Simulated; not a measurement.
YB2: hydrostatic pressure series

Computed with an electronic-structure code, DFT PBEsol, scalar-relativistic, plane waves, PAW. Settings: 420 eV cutoff, 15×15×12 k-mesh, Gaussian smearing of 0.10 eV, no spin polarisation.

Starting point, cell and atoms relaxed:

```xyz
3
Lattice="3.2725 0.0000 0.0000 -1.6363 2.8341 0.0000 0.0000 0.0000 3.8258" Properties=species:S:1:pos:R:3 pbc="T T T"
Y     0.0000    0.0000    0.0000
B     0.0000    1.8894    1.9129
B     1.6363    0.9447    1.9129
```

Cell and atoms are relaxed at each pressure within the symmetry of the start, at zero temperature, so transitions that lower the symmetry aren't seen. The k-mesh given is that at zero pressure and may differ at others.

**Question.** Give the structure at 8 GPa.

**Answer.**
```xyz
3
Lattice="3.2255 0.0000 0.0000 -1.6128 2.7934 0.0000 0.0000 0.0000 3.7731" Properties=species:S:1:pos:R:3 pbc="T T T"
Y     0.0000    0.0000    0.0000
B     0.0000    1.8623    1.8866
B     1.6128    0.9311    1.8866
```
The structure is hexagonal, space group P6/mmm (No. 191). Conventional cell: a = 3.226 Å, b = 3.226 Å, c = 3.773 Å, α = 90.00°, β = 90.00°, γ = 120.00°. Y (site symmetry 6/mmm) is surrounded by 12 B at 2.65 Å. Around B (site symmetry -6m2) lie 3 B at 1.86 Å.

Time and hardware: 7 of the runs behind this (inputs of 3 atoms) took 32 to 49 s of wall time each (median 38 s), on one thread (processor not recorded). Among them: PBEsol cell relaxation, 32 s. The program was a development build.
